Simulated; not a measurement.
Pt in its lowest state found on the top face of a (101) slab of MoP (P-6m2 (No. 187)), 8 planes, outer planes Mo (top) and P (bottom); 1 a cell of 13.52 Å², its atoms last:

```xyz
9
Lattice="3.2062 0.0000 0.0000 -1.6031 4.2172 0.0000 0.0000 0.0000 25.6180" Properties=species:S:1:pos:R:3 pbc="T T T"
P     0.0000    3.6321    8.5000
Mo    1.6031    1.8282    8.8483
P     0.0000    1.2431   10.5899
Mo    0.0000    3.6564   10.9382
P     1.6032    3.0617   12.6677
Mo   -0.0004    1.2552   13.0185
P     1.6037    0.6121   14.9333
Mo    1.6032    3.0488   15.0016
Pt    0.0006    1.3708   16.4914
```

Level of theory: DFT PBEsol, scalar-relativistic, plane waves, PAW. Cutoff 420 eV; k points 10×7×1 on the computed 9-atom cell (Γ-centred); Gaussian smearing, width 0.10 eV; no spin polarisation. The cell repeats along c with a dipole correction in the vacuum.

The clean top face has a work function of 4.48 eV. Adsorption changes the slab's dipole along +c by Δp = -0.0370 e·Å a cell (-0.18 D an adsorbate).

Question: What change of work function does the Helmholtz equation give?

Answer: A sheet of dipoles makes a step in an electron's potential energy of −e·Δp/(ε0·A), and e/ε0 = 180.95 eV·Å for Δp in e·Å: −180.95 × (-0.0370)/13.52 = +0.50 eV. This is the change of φ(top) − φ(bottom). If the bottom face is unmoved, φ(top) becomes 4.97 eV.

Question: How does that compare with the calculation?

Answer: φ(top) changes by +0.53 eV and φ(bottom) by +0.03 eV, so their difference changes by +0.50 eV. The bottom face hardly moves.

Question: What does the sign say about the electrons?

Answer: The change of dipole points into the surface (negative end outward), so the work function rises. Electrons gather on the vacuum side. Δp also holds the adsorbate's own dipole and the moves of the surface atoms, so it isn't a charge transfer alone.

Spin-orbit coupling is left out, which matters for the bands of heavy elements.

Wall times, where recorded: PBEsol cell relaxation (2 atoms), 62 s on one thread of Arm Neoverse V1; PBEsol relaxation (4 runs, 8 to 9 atoms), 1.9 to 9 min each on 2 threads of Arm Neoverse V2; PBEsol single point, 7.2 min on one thread (processor not recorded). Launch command of the longest: `dft run input.yaml --threads 2 --pin off --max-ram 5120MiB --backend cpu --events-out ev --progress --plain --runs-dir out`. The times give a sense of scale, and aren't a controlled comparison. Some hosts were shared with other jobs. The program was a development build.
